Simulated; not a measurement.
**AlCo: symmetry broken, then relaxed**

The task, for AlCo: disturb the structure and relax it again.

Program: an electronic-structure code. Level of theory: DFT PBEsol, scalar-relativistic, plane waves, PAW. These are calculated values, not measurements.

1 further run of the same task is left out (set aside as unsound or not needed).

**Measured values to compare with.**

From a printed reference work, monograph, for a bulk crystal of AlCo: lattice constant a 2.86 Å.

The results are compared with them further down.

### 1 The system as given

Symmetry: Pm-3m, No. 221, cubic system. The conventional cell has a = 2.823 Å, b = 2.823 Å, c = 2.823 Å, α = 90.00°, β = 90.00°, γ = 90.00°. Al (site symmetry m-3m) has 8 Co at 2.44 Å in its first shell of neighbours. Co (site symmetry m-3m) is surrounded by 8 Al at 2.44 Å.

As a file:

```cif
data_structure
_symmetry_space_group_name_H-M 'Pm-3m'
_symmetry_Int_Tables_number 221
_cell_length_a 2.8226
_cell_length_b 2.8226
_cell_length_c 2.8226
_cell_angle_alpha 90.000
_cell_angle_beta 90.000
_cell_angle_gamma 90.000
_cell_volume 22.49
loop_
_atom_site_label
_atom_site_type_symbol
_atom_site_symmetry_multiplicity
_atom_site_Wyckoff_symbol
_atom_site_fract_x
_atom_site_fract_y
_atom_site_fract_z
_atom_site_occupancy
Al1 Al 1 a 0.00000 0.00000 0.00000 1
Co1 Co 1 b 0.50000 0.50000 0.50000 1
```

It goes back to an entry of the Materials Project.

It is the result of an earlier relaxation at this level (volume 11.24 Å³/atom; gap on the mesh: none (metal)).

### 2 The reference cell

The reference gives a free energy of -5618.7778 eV, pressure 0.06 GPa, largest force 0.000 eV/Å and gap on the mesh none (metal). It was computed beforehand with the settings of the runs below.

### 3 Breaking the symmetry

All atoms moved at random, sigma 0.25 Å a component, cell strained at random, sigma 0.03. Displacements in the unstrained cell, with the mean shift removed:

```tsv
atom	ux (Å)	uy (Å)	uz (Å)
Al1	-0.189	-0.037	0.018
Co2	0.189	0.037	-0.018
```

Strain (xx, yy, zz, yz, xz, xy; engineering shear): (0.0182, 0.0287, -0.0751, 0.0479, 0.0397, 0.0581).

### 4 Single point of the disturbed structure

The input, input.yaml:

```yaml
crystal:
  lattice:
    - [2.8740464231, 0.0820321147, 0.0560755029]
    - [0.0820321147, 2.9036012693, 0.0676582323]
    - [0.0560755029, 0.0676582323, 2.6106937586]
  atoms:
    - { symbol: Al, position: [-0.0668244271, -0.0131771631, 0.006465285] }
    - { symbol: Co, position: [0.5668244271, 0.5131771631, 0.493534715] }
basis:
  ecutwfc: 420
kpoints:
  mp_grid: { grid: [12, 12, 12] }
hamiltonian:
  xc: pbesol
scf:
  occupations: { method: gaussian, width: 0.15 }
output:
  forces: true
  stress: true
  eigenvalues: true
  write_density: true
  write_potential: true
  elf: true
  volumetric_format: npy
```

On the command line:

```console
$ dft run input.yaml --threads 2 --pin off --max-ram 5120MiB --backend cpu --events-out ev --progress --plain --runs-dir out
```

Standard output, cut to the lines that bear on the results:

```text
Warning: RAYON_NUM_THREADS=2 ignored (pool sized by the plan → 2); use --threads N
[...]
Pseudopotentials: kind: paw
Pseudopotential: Al, paw, valence charge 3, recommended cutoff 420 eV (normal), Al.paw
Pseudopotential: Co, paw, valence charge 17, recommended cutoff 420 eV (normal), Co.paw
Functional definition: PBEsol
[...]
Crystal: 2 atoms, lattice volume = 21.747 Å³
Basis set: ecut = 420 eV, 431 PW (Γ), exchange–correlation on 40×40×36 points (8 copies of the dense FFT grid, shifted against one another)
Bands: 14, of which v1, the nominal top of the filled ones, is band 10 counted from 1 (9 counted from 0)
Symmetry: 1 space group operations
Space group: P1 (ITA 1), of the structure as read, at distance tolerance 2.8e-5 Å
k-points: 868 of 1728 (time reversal used)
[...]
SCF iter   1: F=—  HF=-5617.940044 eV  |F-HF|=—  |Δ(HF+E_count)|=         —  Δρ=2.58e-2  dr2=8.59e-2  ethr=1.77e-3  ⟨swp⟩=4.3  Hψ=56166  notcnv=0
[...]
SCF iter   6: F=-5617.928829 eV  HF=-5617.928829 eV  |F-HF|=3.96e-9  |Δ(HF+E_count)|=   1.18e-7  Δρ=5.73e-6  dr2=4.73e-9  ethr=5.00e-10  ⟨swp⟩=9.3  Hψ=83840  notcnv=0
[...]
SCF converged after 6 iterations
Free energy (F): -5617.928829 eV
[...]
E sigma→0 (E₀):  -5617.923394 eV
Entropy (-TS):   -0.010870 eV (-5.435 meV/atom)
Fermi energy:    15.229618 eV
[...]
--- Forces (eV/Å), atoms counted from 1 ---
  atom   1  Al     3.26541369     0.43435224    -0.89756930
  atom   2  Co    -3.26538272    -0.43435505     0.89756648
[...]
--- Stress (GPa, compression-positive) ---
        6.124918      -1.375714      -7.450285
       -1.375713      22.860983     -10.137394
       -7.450287     -10.137394      40.656320
  P = ⅓ Tr σ = 23.2141 GPa (232.141 kbar)
--- Band table (eV; the first three rows and the last of 868) ---
  k-point 0: bands = ["-79.0900", "-42.6029", "-42.5403", "-42.4565", "3.9621", "11.9017", "12.0730", "14.1545", "14.4976", "14.7073", "20.3386", "20.9690", "24.3141", "24.4010"]
[...]
```

Wall time 19 s (2 threads of Intel Xeon Platinum 8259CL at 2.50GHz (Skylake/Cascade Lake), shared host); peak memory 0.63 GiB.

Density in a lattice plane of the grid's cell (edges 2.88 and 2.61 Å, at 0.513 of the third edge), which holds Co.

Ten even steps from ' ' (0.20 e/Å³) to '@' (48.22 e/Å³):
```
                                                
                                                
                                                
                                                
                                                
                      ............              
                    ..::--====--::..            
                    ..--++####**--::            
                  ..::==##@@@@%%==::..          
                    ..--**%%%%**==::..          
                    ..::--++++==::..            
                      ....::::::..              
                                                
                                                
                                                
                                                
                                                
                                                
```
Columns run along the first of these edges and rows up along the second, over one cell in 24 and 18 even steps from the bottom left corner. Atoms in the plane (fractional): Co at (0.57, 0.49).

ELF in the same plane.

Ten even steps from '0' (0.14) to '9' (0.98):
```
333222222222222233344444
333222111111111112233333
333221110000000001122333
333221000000000000011223
332210000112222211100122
332210000234566542100012
232210001246788764210001
233210001368999986310001
233210001468999997410001
233210001368999996410001
233210001246888875310001
233210000134566653210012
333221000012233321111112
333221100000000110111123
333222110000000000112233
333322211110000111223333
333322222222222223334444
333222222223333344444444
```
Columns run along the first of these edges and rows up along the second, over one cell in 24 and 18 even steps from the bottom left corner. Atoms in the plane (fractional): Co at (0.57, 0.49).

Both are smooth fields of the valence electrons: close to the nuclei they are not physical.

Maxima of ELF outside the ion cores: 0.63 on the Al–Al line, 1.3 Å from Al; 0.58 beside Al, off the lines to its neighbours, 1.1 Å from Al.

### 5 Relaxing from there

input.yaml, as its differences from that of step 4:

```diff
@@ -20,5 +20,5 @@
   eigenvalues: true
-  write_density: true
-  write_potential: true
-  elf: true
-  volumetric_format: npy
+relax:
+  adjacent_minimum: "off"
+  f_tol: 0.01
+  max_steps: 80
```

On the command line:

```console
$ dft run input.yaml --threads 2 --pin off --max-ram 5120MiB --backend cpu --events-out ev --progress --plain --runs-dir out
```

Standard output, cut to the lines that bear on the results:

```text
Warning: output.stress: scf.convergence.dr2_threshold = 1e-7 eV (the SCF's general default) is looser than the 2e-10 eV advised for a printed stress (1e-10 eV for each atom of the cell: 2). What an SCF threshold leaves in a stress goes as its square root, and in the free energy as the [...]
Warning: RAYON_NUM_THREADS=2 ignored (pool sized by the plan → 2); use --threads N
[...]
Pseudopotentials: kind: paw
Pseudopotential: Al, paw, valence charge 3, recommended cutoff 420 eV (normal), Al.paw
Pseudopotential: Co, paw, valence charge 17, recommended cutoff 420 eV (normal), Co.paw
Functional definition: PBEsol
[...]
Crystal: 2 atoms, lattice volume = 21.747 Å³
Basis set: ecut = 420 eV, 431 PW (Γ), exchange–correlation on 40×40×36 points (8 copies of the dense FFT grid, shifted against one another)
Bands: 14, of which v1, the nominal top of the filled ones, is band 10 counted from 1 (9 counted from 0)
Symmetry: 1 space group operations
Space group: P1 (ITA 1), of the structure as read, at distance tolerance 2.8e-5 Å
[...]
SCF converged after 6 iterations
Free energy (F): -5618.576117 eV
[...]
E sigma→0 (E₀):  -5618.569516 eV
Entropy (-TS):   -0.013202 eV (-6.601 meV/atom)
Fermi energy:    15.334651 eV
[...]
--- Forces (eV/Å), atoms counted from 1 ---
  atom   1  Al     0.00005154     0.00002954     0.00013680
  atom   2  Co    -0.00005142    -0.00002948    -0.00013579
[...]
--- Stress (GPa, compression-positive) ---
        1.236141      -9.140314      -4.950423
       -9.140314       1.329076      -6.583107
       -4.950423      -6.583107      26.934062
  P = ⅓ Tr σ = 9.8331 GPa (98.331 kbar)
--- Band table (eV; the first three rows and the last of 868) ---
  k-point 0: bands = ["-79.0354", "-42.5328", "-42.5026", "-42.3575", "3.9280", "12.0887", "12.2604", "14.2588", "14.6789", "14.8476", "20.2614", "20.7423", "24.1022", "24.4605"]
[...]
--- Relaxed structure (5 steps of the walk, 5 accepted, 0 SCFs on fresh bases) ---
  F+E_penalty+E_count = -5618.57611670 eV   max|allowed force component| = 1.363e-4 eV/Å
  atoms:
    - { symbol: Al, position: [-1.6488049029714206e-6, -1.3554189601853036e-6, -3.4740789548547494e-6] }
    - { symbol: Co, position: [0.500001648804903, 0.5000013554189602, 0.5000034740789547] }
```

Wall time 58 s (2 threads of Intel Xeon Platinum 8259CL at 2.50GHz (Skylake/Cascade Lake), shared host); peak memory 0.69 GiB.

The steps of the relaxation:

```
step  E - E(step 1) (eV/cell)  largest force component (eV/Å)
   1                   0.0000                          3.2654
   2                  -0.3639                          2.1491
   3                  -0.6473                          0.0135
   4                  -0.6473                          0.0136
   5                  -0.6473                          0.0001
```

Step 1 is the start.

### 6 Breaking the symmetry

Cell sheared at random, sigma 0.06, atoms nudged by 0.01 Å. Displacements in the unstrained cell, with the mean shift removed:

```tsv
atom	ux (Å)	uy (Å)	uz (Å)
Al1	-0.003	0.003	0.002
Co2	0.003	-0.003	-0.002
```

Strain (xx, yy, zz, yz, xz, xy; engineering shear): (-0.0537, 0.1081, -0.0544, 0.0075, -0.0923, -0.1161).

### 7 The disturbed cell, one point

The input, input.yaml:

```yaml
crystal:
  lattice:
    - [2.6711434722, -0.1637871439, -0.1302368946]
    - [-0.1637871439, 3.1276656887, 0.0106152489]
    - [-0.1302368946, 0.0106152489, 2.6689474471]
  atoms:
    - { symbol: Al, position: [-0.0009459856, 0.000941824, 0.0006848085] }
    - { symbol: Co, position: [0.5009459856, 0.499058176, 0.4993151915] }
basis:
  ecutwfc: 420
kpoints:
  mp_grid: { grid: [12, 12, 12] }
hamiltonian:
  xc: pbesol
scf:
  occupations: { method: gaussian, width: 0.15 }
output:
  forces: true
  stress: true
  eigenvalues: true
```

On the command line:

```console
$ dft run input.yaml --threads 2 --pin off --max-ram 5120MiB --backend cpu --events-out ev --progress --plain --runs-dir out
```

Standard output, cut to the lines that bear on the results:

```text
Warning: RAYON_NUM_THREADS=2 ignored (pool sized by the plan → 2); use --threads N
[...]
Pseudopotentials: kind: paw
Pseudopotential: Al, paw, valence charge 3, recommended cutoff 420 eV (normal), Al.paw
Pseudopotential: Co, paw, valence charge 17, recommended cutoff 420 eV (normal), Co.paw
Functional definition: PBEsol
[...]
Crystal: 2 atoms, lattice volume = 22.173 Å³
Basis set: ecut = 420 eV, 439 PW (Γ), exchange–correlation on 36×48×36 points (8 copies of the dense FFT grid, shifted against one another)
Bands: 14, of which v1, the nominal top of the filled ones, is band 10 counted from 1 (9 counted from 0)
Symmetry: 1 space group operations
Space group: P1 (ITA 1), of the structure as read, at distance tolerance 2.8e-5 Å
k-points: 868 of 1728 (time reversal used)
[...]
SCF iter   1: F=—  HF=-5618.425535 eV  |F-HF|=—  |Δ(HF+E_count)|=         —  Δρ=2.59e-2  dr2=8.76e-2  ethr=1.77e-3  ⟨swp⟩=4.2  Hψ=56174  notcnv=0
[...]
SCF iter   6: F=-5618.414239 eV  HF=-5618.414240 eV  |F-HF|=2.04e-8  |Δ(HF+E_count)|=   1.91e-8  Δρ=1.32e-5  dr2=2.22e-8  ethr=5.00e-10  ⟨swp⟩=5.2  Hψ=55037  notcnv=0
[...]
SCF converged after 6 iterations
Free energy (F): -5618.414239 eV
[...]
E sigma→0 (E₀):  -5618.407950 eV
Entropy (-TS):   -0.012579 eV (-6.289 meV/atom)
Fermi energy:    14.780988 eV
[...]
--- Forces (eV/Å), atoms counted from 1 ---
  atom   1  Al     0.00568687    -0.03840217    -0.02286120
  atom   2  Co    -0.00568612     0.03840078     0.02286066
[...]
--- Stress (GPa, compression-positive) ---
       12.560666      17.569365      11.229408
       17.569371      -0.809043       4.013579
       11.229408       4.013581      13.571037
  P = ⅓ Tr σ = 8.4409 GPa (84.409 kbar)
--- Band table (eV; the first three rows and the last of 868) ---
  k-point 0: bands = ["-79.3117", "-42.8353", "-42.7133", "-42.6752", "3.6987", "11.7675", "12.1237", "13.9659", "14.2452", "14.6647", "17.7934", "22.8226", "23.2592", "23.7126"]
[...]
```

Wall time 11 s (2 threads of Intel Xeon Platinum 8259CL at 2.50GHz (Skylake/Cascade Lake), shared host); peak memory 0.66 GiB.

[end of part 1 of 2]
